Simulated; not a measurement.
**CsB₃H₃: field gradients at two levels of theory**

Cell: a structure deposited in the COD, ions relaxed with PBE at fixed cell.

Space group Fm-3m (No. 225); a = 9.5640 Å.

```csv
site,Wyckoff,site symmetry,x,y,z
Cs,8c,-43m,0.2500,0.2500,0.2500
B,24e,4m.m,0.1278,0.5000,0.5000
H,24e,4m.m,0.2542,0.5000,0.5000
```

One atom of each set is listed; the run and its k-mesh use a cell of 14 atoms with edges of 6.76, 6.76, 6.76 Å.

First run. Level of theory: DFT, PBE, plane waves and PAW, scalar-relativistic, 420 eV cutoff, Γ-centred 6×6×6 k-points, Fermi–Dirac smearing 0.05 eV.

| site | V_zz (10²¹ V/m²) | η |
| --- | --- | --- |
| B | -0.47 | 0.00 |
| H | 1.90 | 0.00 |

Second run. The same atoms and settings, except that spin–orbit coupling is included (fully relativistic PAW files).

(1) Given the first result, estimate the second.

## Answers

(1) 

```tsv
site	V_zz	η	change of V_zz
B	-0.47	0.00	0.00
H	1.90	0.00	0.00
```

No V_zz moves by more than 0.01. Sites without a gradient aren't listed.

Of two timed runs behind this (inputs of 14 atoms), the shorter needed 53 s of wall time and the longer 2 min, on one thread of Intel Xeon Platinum 8488C (Sapphire Rapids). The hosts were shared, so the times are rough. The program was a development build.
